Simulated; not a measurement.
## Local coordination and C_Q of H-2

Level of theory: DFT, r2SCAN, plane waves and PAW, scalar-relativistic, 500 eV cutoff. Q = 2.858 mb (Pyykkö 2018), I = 1. The cells come from the Materials Project (computed, not necessarily observed phases), with the atoms as given. Forces reach 0.3 eV/Å in them. Spin–orbit coupling is left out, which moves gradients at and beside heavy atoms (Pt) by some per cent and at some sites by far more. At most two sites a crystal are listed; metals, magnetic cells and gradients under 0.03 × 10²¹ V/m² (0.12 where the gap is under 1 eV) that symmetry doesn't force to zero are left out, and those under about 0.1 are uncertain even in sign.

```
  crystal  space group                                      first shell of H  C_Q (MHz)     η
    KAlH4         Pnma               1 Al at 1.62 Å; also 3 K at 2.72–3.02 Å      0.061  0.04
    KAlH4         Pnma               1 Al at 1.62 Å; also 3 K at 2.78–3.14 Å      0.062  0.03
   LiBeH3         C2/c              1 Be at 1.41 Å; also 2 Li at 1.88–1.92 Å      0.070  0.23
   K2H4Pt     P4_2/mnm                    1 Pt at 1.65 Å; also 4 K at 2.85 Å      0.083  0.04
   K2H4Pt     P4_2/mnm                    1 Pt at 1.65 Å; also 4 K at 2.81 Å      0.083  0.04
   CaPHO4           P1                     1 O at 1.04 Å; also 1 O at 1.43 Å      0.121  0.25
   CaPHO4           P1                     1 O at 1.04 Å; also 1 O at 1.50 Å      0.123  0.22
    NaBH4      P-42_1c                                         1 B at 1.22 Å      0.124  0.02
    KH3F4         R-3c                     1 F at 0.99 Å; also 1 F at 1.41 Å      0.166  0.01
  NaBH4O4       P2_1/c                     1 O at 0.98 Å; also 1 O at 1.85 Å      0.236  0.09
  NaBH4O4       P2_1/c                                         1 O at 0.97 Å      0.295  0.06
   LiBeH3         C2/c  2 Be at 1.49 Å, angle 133°; also 2 Li at 2.20–2.66 Å      0.083  0.22
Ca7H12Cl2          P-6                                   4 Ca at 2.23–2.29 Å      0.005  0.56
```

Cost: 8 timed runs behind this (inputs of 12 to 40 atoms) took 23 s to 2.9 min of wall time each (median 65 s), on one thread of Arm Neoverse V2. Launch command: `dft run input.yaml --threads 1 --pin off --max-ram 2560MiB --backend cpu --events-out ev --progress --plain --runs-dir out`. The hosts were shared with other jobs. The program was a development build.
